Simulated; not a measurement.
# CaPd (Pm-3m): reference runs

Aim: a first look at CaPd with PBE, on the cell as given and on a disturbed one.

Everything below comes from runs of the program. Logs are shortened: lines on timing, memory, paths and dates and some standing lists are left out, and cuts for length are marked.

### Step 1. The crystal as given

It takes space group Pm-3m (No. 221, cubic). Conventional cell: a = 3.506 Å, b = 3.506 Å, c = 3.506 Å, α = 90.00°, β = 90.00°, γ = 90.00°. Pd (site symmetry m-3m) has 8 Ca at 3.04 Å as nearest neighbours. Ca (site symmetry m-3m) is surrounded by 8 Pd at 3.04 Å.

The cell comes from a database or a generator and needn't be the stable form of this composition.

### Step 2. Single point, PBE

Contents of input.yaml:

```yaml
crystal:
  lattice:
    - [3.50568548, 0.0, 0.0]
    - [0.0, 3.50568548, 0.0]
    - [0.0, 0.0, 3.50568548]
  atoms:
    - { symbol: Pd, position: [0.5, 0.5, 0.5] }
    - { symbol: Ca, position: [0.0, 0.0, 0.0] }
kpoints:
  mp_grid: { grid: [8, 8, 8] }
scf:
  occupations: { method: fermi_dirac, width: 0.05 }
hamiltonian:
  xc: pbe
  pseudopotentials: { kind: all_electron, lapw: { basis_error: 0.001 } }
output:
  forces: true
  stress: true
  eigenvalues: true
  populations: true
```

Potentials or basis: all-electron LAPW, scalar-relativistic.

Command:

```bash
> dft run input.yaml --threads 1 --pin off --max-ram 3072MiB --backend cpu --events-out ev --progress --plain --runs-dir out
```

Log:

```text
Warning: RAYON_NUM_THREADS=1 ignored (pool sized by the plan → 1); use --threads N
Pd: projections on atomic orbitals take those of the free atom 1s2 2s2 2p6 3s2 3p6 3d10 4s2 4p6 4d10, of charge +0.00 (hamiltonian.pseudopotentials.projection_atoms)
Ca: projections on atomic orbitals take those of the free atom 1s2 2s2 2p6 3s2 3p6 4s2, of charge +0.00 (hamiltonian.pseudopotentials.projection_atoms)
LAPW: plane waves up to 6.982 Å⁻¹, error target 1.0e-3 eV per atom; small_component_spin mean_spin; Ca in spheres of 1.420 Å, 10 of its electrons in bands, Dirac shells []; Pd in spheres of 1.616 Å, 18 of its electrons in bands, Dirac shells [] (how accurate: hamiltonian.pseudopotentials.lapw.basis_error, Limitations)
Engine: dft, aarch64-unknown-linux-gnu
Pseudopotentials: kind: all_electron
Pseudopotential: Pd, LAPW, valence charge 18, lapw/all_electron/scalar/gaussian/Pd, Koelling and Harmon's equation, gaussian nucleus
Pseudopotential: Ca, LAPW, valence charge 10, lapw/all_electron/scalar/gaussian/Ca, Koelling and Harmon's equation, gaussian nucleus
Functional definition: PBE
  parameter kappa = 0.804
  parameter beta = 0.06672455060314922
  exchange = pbe_x(kappa = kappa, mu = beta*pi^2/3)
  correlation = pbe_c(beta = beta)
Crystal: 2 atoms, lattice volume = 43.084 Å³
Basis set: ecut = 185.7096261220087 eV, 251 PW (Γ), exchange–correlation at level 2
Bands: 18, of which v1, the nominal top of the filled ones, is band 14 counted from 1 (13 counted from 0)
Symmetry: 48 space group operations
Space group: Pm-3m (ITA 221), of the structure as read, at distance tolerance 3.5e-5 Å
k-points: 35 of 512
Non-local potential: Pd, projectors of the file, none
Non-local potential: Ca, projectors of the file, none
Initial density: superposition of atomic densities (chi_scale 0.1, normalization cell, long waves kept (reshape's long-wave potential 0.00 eV rms))
Initial wavefunctions: plane waves of lowest kinetic energy (no species holds an atomic orbital)
Functional: x = pbe(κ = 0.804, μ = 0.2195149727645171), c = pbe(β = 0.06672455060314922)
iter 1 solved again at ethr=1.52e-2 eV; its pass at ethr=1.00e-1 eV (dr2=4.26e0 eV) is discarded
SCF iter   1: F=—  HF=-155825.438473 eV  |F-HF|=—  |Δ(HF+E_count)|=         —  Δρ=7.09e-2  dr2=4.26e0  ethr=1.52e-2  ⟨swp⟩=2.0  Hψ=4455  notcnv=0
preconditioner: auto → Resta (q_TF=auto, 2.539 Å⁻¹)  ε∞=5.7  [insulator: Δε(μ)=0.156 eV  Ē_g=11.104 eV  σ=0.050 eV  W_gap=0.62  n_scr=18 (ndim 8)  ℏωp=24.0 eV  f_vac=0.000  D(μ)=0.75/eV (n_scr^D=0)  ε∞_Penn≈5.7]
SCF iter   2: F=—  HF=-155832.643755 eV  |F-HF|=—  |Δ(HF+E_count)|=    7.21e0  Δρ=5.48e-2  dr2=2.36e0  ethr=1.52e-2  ⟨swp⟩=3.1  Hψ=2331  notcnv=0
SCF iter   3: F=—  HF=-155823.717051 eV  |F-HF|=—  |Δ(HF+E_count)|=    8.93e0  Δρ=2.84e-2  dr2=6.81e-1  ethr=8.41e-3  ⟨swp⟩=2.9  Hψ=2122  notcnv=0
SCF iter   4: F=—  HF=-155822.505054 eV  |F-HF|=—  |Δ(HF+E_count)|=    1.21e0  Δρ=9.03e-3  dr2=7.41e-2  ethr=2.43e-3  ⟨swp⟩=2.6  Hψ=2110  notcnv=0
SCF iter   5: F=—  HF=-155822.475090 eV  |F-HF|=—  |Δ(HF+E_count)|=   3.00e-2  Δρ=4.17e-3  dr2=1.60e-2  ethr=2.64e-4  ⟨swp⟩=2.1  Hψ=2067  notcnv=0
SCF iter   6: F=—  HF=-155822.464211 eV  |F-HF|=—  |Δ(HF+E_count)|=   1.09e-2  Δρ=2.59e-3  dr2=6.62e-3  ethr=5.73e-5  ⟨swp⟩=2.0  Hψ=1929  notcnv=0
iter 7 solved again at ethr=1.96e-6 eV; its pass at ethr=2.37e-5 eV (dr2=5.50e-4 eV) is discarded
SCF iter   7: F=—  HF=-155822.461528 eV  |F-HF|=—  |Δ(HF+E_count)|=   2.68e-3  Δρ=7.08e-4  dr2=5.50e-4  ethr=1.96e-6  ⟨swp⟩=2.0  Hψ=3193  notcnv=0
SCF iter   8: F=—  HF=-155822.461405 eV  |F-HF|=—  |Δ(HF+E_count)|=   1.23e-4  Δρ=3.86e-4  dr2=1.49e-4  ethr=1.96e-6  ⟨swp⟩=2.0  Hψ=1929  notcnv=0
SCF iter   9: F=—  HF=-155822.461327 eV  |F-HF|=—  |Δ(HF+E_count)|=   7.80e-5  Δρ=1.83e-4  dr2=3.26e-5  ethr=5.32e-7  ⟨swp⟩=2.0  Hψ=1929  notcnv=0
SCF iter  10: F=—  HF=-155822.461305 eV  |F-HF|=—  |Δ(HF+E_count)|=   2.21e-5  Δρ=1.10e-5  dr2=7.88e-8  ethr=1.16e-7  ⟨swp⟩=2.1  Hψ=1931  notcnv=0
SCF iter  11: F=-155822.461296 eV  HF=-155822.461296 eV  |F-HF|=3.28e-8  |Δ(HF+E_count)|=   8.55e-6  Δρ=4.27e-6  dr2=1.49e-8  ethr=2.81e-10  ⟨swp⟩=3.0  Hψ=2226  notcnv=0
SCF 1 converged in 11 iterations: F = -155822.461296 eV  dr2 = 1.49e-8
SCF converged after 11 iterations
Free energy (F): -155822.461296 eV
Harris-Foulkes:  -155822.461296 eV  (|F-HF|=3.28e-8)
Internal energy: -155822.450361 eV  (E = F + TS)
E sigma→0 (E₀):  -155822.455829 eV
Entropy (-TS):   -0.010935 eV (-5.467 meV/atom)
Fermi energy:    12.557166 eV
--- Per-component energies (eV) ---
  E_band       = -350.778501
  E_kinetic    = 161957.679846
  E_xc         = -4908.286337
  E_electrostatic = -312871.843870  (all electrons and nuclei)
  E_smearing   = -0.010935  (= −TS)
  E_closure    = 0.000000  (closes the sum)
  E_atoms      = -155815.522672  (free atoms, spherical and without spin; not in F)
  Σ components = -155822.461296   (vs F -155822.461296, Δ=0.00e0)
  Basis errors (estimates in eV, not in F): energy 2.8e-4 per atom: plane waves 2.3e-4 (1.2e-4 summed), levels above the bands 1.9e-39, relativity 3.8e-8, radial functions 4.9e-5, core shells 1.6e-6; eigenvalues (radial functions only) 2.2e-6; not estimated: angular momenta, meshes, grids; target (lapw.basis_error) 1.0e-3; muffin-tin radii Ca 1.420 Å, Pd 1.616 Å
--- Forces (eV/Å), atoms counted from 1 ---
  atom   1  Pd     0.00000000    -0.00000000    -0.00000000
  atom   2  Ca    -0.00000000    -0.00000000    -0.00000000
  max |Σ_I F_I| component: 2.27e-30 eV/Å
--- Stress (GPa, compression-positive) ---
        1.824143      -0.000000       0.000000
       -0.000000       1.824143       0.000000
        0.000000       0.000000       1.824143
  P = ⅓ Tr σ = 1.8241 GPa (18.241 kbar)
--- Band table (eV; the first three rows and the last of 35) ---
  k-point 0: bands = ["-71.2653", "-37.0108", "-37.0108", "-37.0108", "-27.8980", "-8.8327", "-8.8327", "-8.8327", "7.4483", "9.3284", "9.3284", "10.6713", "10.6713", "10.6713", "15.6414", "15.6414", "18.3835", "18.3835"]
  k-point 1: bands = ["-71.2652", "-37.0128", "-37.0107", "-37.0107", "-27.8948", "-8.8710", "-8.8303", "-8.8303", "7.6859", "9.3858", "9.4411", "10.6337", "10.6337", "10.6916", "15.5403", "15.5588", "17.7420", "17.7420"]
  k-point 2: bands = ["-71.2650", "-37.0174", "-37.0103", "-37.0103", "-27.8869", "-8.9622", "-8.8245", "-8.8245", "8.3408", "9.5321", "9.7528", "10.5457", "10.5457", "10.7415", "14.8974", "15.2866", "16.8969", "16.8969"]
  k-point 34: bands = ["-71.2638", "-37.0214", "-37.0214", "-37.0214", "-27.8381", "-9.0214", "-9.0214", "-9.0214", "9.8691", "9.8691", "9.8691", "11.2760", "11.2760", "13.1082", "13.1082", "13.1082", "17.2880", "19.0227"]
--- Löwdin populations: 2 sites ---
  site symbol       q [e]
     0     Pd     45.7326
     1     Ca     19.2435
  spilling = 0.015515 (of n_electrons = 66.000000)
```

Run time: 9 s. Hardware: 1 thread of Arm Neoverse V1, shared host; peak memory 0.28 GiB.

Results:

```yaml
Free_energy: -155822.4613 eV
Pressure: 1.8 GPa
Band_gap_on_the_k_mesh: none (metal or under the smearing width)
```

### Step 3. Single point, PBE (atoms moved at random, drawn with an rms of 0.05 Å)

input.yaml: that of step 2 with these lines changed.

```diff
@@ -6,4 +6,4 @@
   atoms:
-    - { symbol: Pd, position: [0.5, 0.5, 0.5] }
-    - { symbol: Ca, position: [0.0, 0.0, 0.0] }
+    - { symbol: Pd, position: [0.505376, 0.51228, 0.500198] }
+    - { symbol: Ca, position: [0.002235, -0.01362, 0.014304] }
 kpoints:
```

Potentials or basis: all-electron LAPW, scalar-relativistic.

Command:

```bash
> dft run input.yaml --threads 1 --pin off --max-ram 3072MiB --backend cpu --events-out ev --progress --plain --runs-dir out
```

Run time: 1.9 min. Hardware: 1 thread of Arm Neoverse V1, shared host; peak memory 0.59 GiB.

Results (log left out):

| Property | Result |
| --- | --- |
| Free energy | -155822.4470 eV |
| Pressure | 2.0 GPa |
| Largest force | 0.275 eV/Å |
| Band gap on the k mesh | none (metal or under the smearing width) |

Forces in eV/Å, atoms in the order of the input:
```
Pd  -0.030 -0.240  0.132
Ca   0.030  0.240 -0.132
```

Stress tensor (GPa, compression positive):
```
 2.06  0.02 -0.01
 0.02  1.89 -0.11
-0.01 -0.11  2.01
```

Levels at points of the mesh, in eV from the Fermi level:
```
              k point  band 14  band 15  band 16  band 17  band 18  band 19  band 20  band 21
   (0.00, 0.00, 0.00)    -3.23    -1.90    -1.89    -1.89     3.05     3.09     5.81     5.81
  (0.00, 0.00, -0.50)    -2.14    -2.14    -1.75    -1.51    -0.25     2.37     3.59     3.60
  (0.00, -0.50, 0.00)    -2.14    -2.14    -1.76    -1.51    -0.25     2.36     3.58     3.59
 (0.00, -0.50, -0.50)    -2.42    -2.41    -1.31     0.31     1.55     1.56     3.47     5.31
  (-0.50, 0.00, 0.00)    -2.15    -2.14    -1.75    -1.51    -0.25     2.37     3.59     3.61
 (-0.50, 0.00, -0.50)    -2.40    -2.40    -1.32     0.30     1.55     1.55     3.44     5.29
 (-0.50, -0.50, 0.00)    -2.41    -2.41    -1.32     0.31     1.55     1.56     3.46     5.30
(-0.50, -0.50, -0.50)    -2.69    -1.29    -1.29     0.55     0.56     0.56     4.72     6.47
```
